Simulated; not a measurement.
# LaCo2B2 (I4/mmm): equation of state

The task here is to estimate one member of a computed series from the others.

The COD entry's cell or inner coordinates are ideal or old and differ from later refinements, so a difference from it is no clean test against experiment.

Program: an electronic-structure code. Level of theory: DFT r²SCAN, scalar-relativistic, plane waves, PAW. These are calculated values, not measurements.

## The starting structure

It takes space group I4/mmm (No. 139, tetragonal). The conventional cell has a = 3.581 Å, b = 3.581 Å, c = 10.283 Å, α = 90.00°, β = 90.00°, γ = 90.00°. La (site symmetry 4/mmm) has 10 B at 3.07 to 3.40 Å and 8 Co at 3.13 Å as nearest neighbours. Around Co (site symmetry -4m2) lie 4 B at 1.97 Å. B (site symmetry 4mm) is surrounded by 4 Co at 1.97 Å.

As a file:

```cif
data_structure
_symmetry_space_group_name_H-M 'P 1'
_symmetry_Int_Tables_number 1
_cell_length_a 5.7314
_cell_length_b 5.7314
_cell_length_c 5.7314
_cell_angle_alpha 143.591
_cell_angle_beta 143.591
_cell_angle_gamma 52.440
_cell_volume 65.94
loop_
_atom_site_label
_atom_site_type_symbol
_atom_site_fract_x
_atom_site_fract_y
_atom_site_fract_z
_atom_site_occupancy
La1 La 0.00000 0.00000 0.00000 1
Co1 Co 0.75000 0.25000 0.50000 1
Co2 Co 0.25000 0.75000 0.50000 1
B1 B 0.33062 0.33062 0.00000 1
B2 B 0.66938 0.66938 0.00000 1
```

An earlier run at r²SCAN left this cell at 13.188 Å³/atom and -0.01 GPa (16×16×16 mesh).

Volume factors to run: 0.980, 1.020, 0.960, 1.040.

The first run:

Input file input.yaml:

```yaml
crystal:
  lattice:
    - [-1.7785428253, 1.7785428253, 5.1071821981]
    - [1.7785428253, -1.7785428253, 5.1071821981]
    - [1.7785428253, 1.7785428253, -5.1071821981]
  atoms:
    - { symbol: La, position: [0.0, 0.0, 0.0] }
    - { symbol: Co, position: [0.75, 0.25, 0.5] }
    - { symbol: Co, position: [0.25, 0.75, 0.5] }
    - { symbol: B, position: [0.3306190345, 0.3306190345, 0.0] }
    - { symbol: B, position: [0.6693809655, 0.6693809655, 0.0] }
basis:
  ecutwfc: 500
  ecutrho_ratio: 4
kpoints:
  mp_grid: { grid: [16, 16, 16] }
hamiltonian:
  xc: r2scan
scf:
  occupations: { method: gaussian, width: 0.05 }
output:
  forces: true
  stress: true
  eigenvalues: true
relax:
  f_tol: 0.01
  max_steps: 40
  cell: { stress_tol: 0.1, fix: [volume] }
```

The run is started by

```console
$ dft run input.yaml --threads 4 --pin off --max-ram 10240MiB --backend cpu --events-out ev --progress --plain --runs-dir out
```

Among the steps run: At 0.980 of the relaxed volume; Scaling the volume by 1.020; At 0.960 of the relaxed volume; At 1.040 of the relaxed volume.

One table of the session follows, with a row left open; its other results are not shown here.

| volume (Å³/atom) | energy (meV/atom) | pressure (GPa) |
| --- | --- | --- |
| 12.660 | 9.89 | 6.22 |
| 12.924 | 2.39 | 2.96 |
| 13.188 | 0.00 | -0.01 |
| 13.452 | ? | ? |
| 13.715 | 8.67 | -5.09 |

Estimate the missing values for volume (Å³/atom) = 13.452.

Worked estimate for «energy (meV/atom)». A straight line through the neighbours (13.188, 0.00) and (13.715, 8.67) gives 0.00 + (8.67 − 0.00) × (13.452 − 13.188) / (13.715 − 13.188) = 4.34; a parabola fitted to 3 rows on both sides gives 2.10.

As computed: energy (meV/atom): 2.24; pressure (GPa): -2.68. In «energy (meV/atom)» the line misses by +2.10 and the parabola by -0.14.

volume (Å³/atom), energy (meV/atom) and a bar:
```
    12.66        9.9 ##############################
    12.92        2.4 #######
    13.19        0.0 
    13.45        2.2 #######
    13.72        8.7 ##########################
```

Wall times with 5 atoms in the input, where recorded: r2SCAN single point, 2.1 min; r2SCAN fixed-volume relaxation (4 runs), 1.9 to 2.4 min each. They ran on 4 threads of Intel Xeon Platinum 8259CL (Skylake/Cascade Lake). This isn't a like-for-like benchmark. The hosts were shared, so the times are rough. The program was a development build.
